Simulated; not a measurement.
# AlRh under changes of volume

One of the cells (13.196 Å³/atom); the others are scaled copies at fixed shape and fractional positions:

```
Rh Al
1.0
     2.97732    0.00000    0.00000
     0.00000    2.97732    0.00000
     0.00000    0.00000    2.97732
Rh Al
1 1
Direct
  0.50000 0.50000 0.50000
  0.00000 0.00000 0.00000
```

The cell comes from a database or a generator and needn't be the stable form of this composition.

| Item | Value |
| --- | --- |
| Program | unnamed code |
| Functional | HSE06 |
| Potentials or basis | built-in PAW |
| Cutoff | 420 eV (not typed: the program's choice for these potentials) |
| k mesh | 6 × 6 × 6 |
| Occupations | fermi-dirac, width 0.05 eV |
| Spin | no spin polarisation |

```csv
volume (Å³/atom),energy over the lowest point (meV/atom),pressure (GPa)
12.404,27.15,13.4
12.668,9.75,7.9
12.932,?,?
13.196,0.00,-1.6
13.460,5.94,-5.6
13.724,18.11,-9.1
13.988,35.81,-12.3
```

Problem. What does the run at 12.932 Å³/atom give?

Solution. Energy over the lowest point 1.02 meV/atom; pressure 2.9 GPa.

Worked out: A Birch-Murnaghan fit of order 3 (a polynomial in V^(-2/3)) to the other rows has its minimum at 13.10 Å³/atom with B0 = V·E''(V) = 217 GPa and B' = 4.5. It gives 1.00 meV/atom at 12.932 Å³/atom, against the run's 1.02, and -dE/dV = 2.9 GPa, against 2.9.

Energies are extrapolated to zero smearing.

Caveats: the PAW data sets come from PBE, with cores solved anew for the run's functional, which leaves a small shift of forces and pressure; the thresholds are loose for stress.

Run times: 7 timed runs behind this (HSE06 single point; inputs of 2 atoms) needed 14 to 26 s of wall time each (median 22 s), on one NVIDIA H100 GPU, with 2 threads of AMD EPYC 7R13 (Zen 3). The hosts were shared, so the times are rough. The program was a development build.
